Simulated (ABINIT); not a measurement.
Crystal: BiAu.

```
Bi Au
1.0
     2.22316   -2.20095    0.00000
     2.22316    2.20095    0.00000
    -0.16568    0.00000    5.70356
Bi Au
1 1
Direct
  0.00000 0.00000 0.50000
  0.00000 0.00000 0.00000
```

The cell comes from a database or a generator and needn't be the stable form of this composition.

| Quantity | Value |
| --- | --- |
| Program | ABINIT 10.8.3 (patched build) |
| Task | single point |
| Functional | PBE |
| Potentials or basis | JTH PAW PBE v2.0 |
| Cutoff | 599 eV |
| k mesh | 9 × 9 × 5 |
| Occupations | fermi-dirac, width 0.05 eV |
| Spin | no spin polarisation |

On this cell: pressure 0.1 GPa; largest force under 0.003 eV/Å; band gap on the k mesh none (metal or under the smearing width).

The same run follows on a disturbed copy (atoms moved at random, drawn with an rms of 0.05 Å):

```
Bi Au
1.0
     2.22316   -2.20095    0.00000
     2.22316    2.20095    0.00000
    -0.16568    0.00000    5.70356
Bi Au
1 1
Direct
  0.98220 0.00377 0.50426
  0.99010 0.99134 0.99269
```

**Question.** What does the disturbed cell give?

**Answer.** The energy (extrapolated to zero smearing) moves by +5.2 meV/atom; pressure 0.3 GPa; largest force 0.334 eV/Å; band gap on the k mesh none (metal or under the smearing width).

Forces on the atoms (eV/Å):
```
Bi   0.011  0.013 -0.334
Au  -0.011 -0.013  0.334
```

Stress tensor (GPa, compression positive):
```
 0.35  0.01 -0.02
 0.01  0.46 -0.03
-0.02 -0.03  0.14
```

Caveats: spin-orbit coupling is left out, which moves the levels of the heavy elements.

Timing: of two timed runs behind this (PBE single point; inputs of 2 atoms), the shorter needed 3.7 min of wall time and the longer 7.5 min, on one thread of Arm Neoverse V1. Launch command: `abinit run.abi > log 2>&1`. The hosts were shared with other jobs.
